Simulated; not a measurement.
LaMn₂Si₂: levels along high-symmetry lines

```
La Mn Si
1.0
    -2.05700    2.05700    5.30550
     2.05700   -2.05700    5.30550
     2.05700    2.05700   -5.30550
La Mn Si
1 2 2
Direct
  0.00000 0.00000 0.00000
  0.75000 0.25000 0.50000
  0.25000 0.75000 0.50000
  0.38100 0.38100 0.00000
  0.61900 0.61900 0.00000
```

Atoms are numbered in the order listed.

The cell comes from COD entry 1538704, which wasn't checked; take it as a given geometry.

Runs of this kind can end on a higher state of the open shell or of the magnetic order, so this needn't be the ground state of the method.

Spin–orbit coupling is left out, though it moves levels of the heavy atoms by tenths of an eV or more.

All numbers below come from DFT, PBE, all-electron LAPW, scalar-relativistic.

The runs use a Γ-centred 8×8×10 k mesh, Fermi–Dirac smearing of 0.08 eV, basis error target 0.5 meV/atom, spin-polarised from start moments Mn2 4, Mn3 4 μB, ending with a cell moment of 4.15 μB; this mesh doesn't keep the crystal's whole symmetry, which leaves small spurious terms.

Points in fractions of the reciprocal vectors of this cell: Γ (0, 0, 0), X (0, 0, 0.5), P (0.25, 0.25, 0.25), N (0, 0.5, 0), M (0.5, 0.5, -0.5), S (0.288, 0.712, -0.288), S0 (-0.288, 0.288, 0.288). The path joins them by straight lines in the order Γ–X–P–N–Γ–M–S–S0–Γ; legs that retrace an earlier one aren't tabulated. Energies are in eV from the Fermi level.

Task: Is there a gap?

Result: none: bands cross the Fermi level, a metal.

Task: List the levels between -5 and 3 eV at the symmetry points.

Result: 
Γ spin-up: -2.87 (×2), -2.33, -2.18, -1.64 (×2), -1.35, -1.30, -0.94, -0.65 (×2), -0.50, 0.28, 1.36 (×2), 2.46, 2.75, 2.86, 2.95 (×2)
Γ spin-down: -4.96, -1.79 (×2), -1.26, -1.20 (×2), -0.89, -0.51, 0.19, 0.25, 0.99 (×2), 1.74, 1.82 (×2), 1.83, 2.71, 2.82, 2.84, 2.99 (×2)
X spin-up: -4.43, -3.88, -2.88, -2.29, -2.23, -2.16, -1.84, -1.80, -1.58, -1.32, -1.06, -1.05, -0.69, 0.58, 0.59, 2.00, 2.48, 2.63, 2.78 (×2), 2.94, 2.95
X spin-down: -4.12, -3.53, -2.77, -1.92, -1.49, -1.06, -0.41, -0.37, -0.21, 0.79, 1.09, 1.13, 1.15, 2.01, 2.12, 2.22, 2.58, 2.61, 2.78 (×2), 2.89, 2.97
P spin-up: -4.18 (×2), -2.86, -2.29, -2.17 (×2), -1.84 (×2), -1.53, -1.05 (×2), -0.99 (×2), 0.59 (×2), 1.78, 2.56 (×2), 2.78 (×2), 2.92, 2.95
P spin-down: -3.86 (×2), -2.62, -1.65 (×2), -1.31, -0.40 (×2), -0.13, 0.93 (×2), 1.13, 1.15, 2.07 (×2), 2.21, 2.60 (×2), 2.78 (×2), 2.88, 2.97
N spin-up: -4.14, -3.62, -2.94, -2.50, -2.46, -2.36, -1.67, -1.63, -1.54, -1.47, -1.39, -1.08, -0.04, 1.05, 1.33, 2.07, 2.51, 2.85, 2.88, 2.92, 2.94, 2.97
N spin-down: -3.98, -3.43, -2.48, -1.57, -1.42, -1.38, -0.45, 0.01, 0.23, 0.29, 0.59, 0.61, 0.98, 1.85, 2.38, 2.45, 2.59, 2.87, 2.90, 2.94
M spin-up: -4.01, -3.06 (×2), -2.39, -2.30, -2.16, -1.84 (×2), -0.92, -0.31, -0.15 (×2), 0.28, 0.89, 2.18, 2.24, 2.44 (×2), 2.80, 2.89 (×2)
M spin-down: -2.99, -1.96 (×2), -1.45, -1.28 (×2), -1.22, -1.22, -0.13, 1.41 (×2), 1.74, 1.80, 2.24, 2.30, 2.48 (×2), 2.59, 2.79, 2.99
S spin-up: -4.44, -3.16, -2.81, -2.76, -2.54, -2.19, -1.84, -1.80, -1.48, -1.45, -1.26, -0.16, 0.04, 0.08, 1.96, 2.17, 2.49, 2.58, 2.82, 2.92, 2.95
S spin-down: -4.35, -2.55, -2.40, -2.11, -1.48, -0.87, -0.63, -0.37, 0.12, 0.39, 0.84, 0.97, 1.23, 1.38, 2.44, 2.47, 2.71, 2.78, 2.88, 2.92
S0 spin-up: -4.44, -3.16, -2.81, -2.76, -2.54, -2.19, -1.84, -1.80, -1.48, -1.45, -1.26, -0.16, 0.04, 0.08, 1.96, 2.17, 2.49, 2.58, 2.82, 2.92, 2.95
S0 spin-down: -4.35, -2.55, -2.40, -2.11, -1.48, -0.87, -0.63, -0.37, 0.12, 0.39, 0.84, 0.97, 1.23, 1.38, 2.44, 2.47, 2.71, 2.78, 2.88, 2.92

The run behind this (5 atoms in its input) needed 7.7 min of wall time on 2 threads (processor not recorded). The program was a development build.
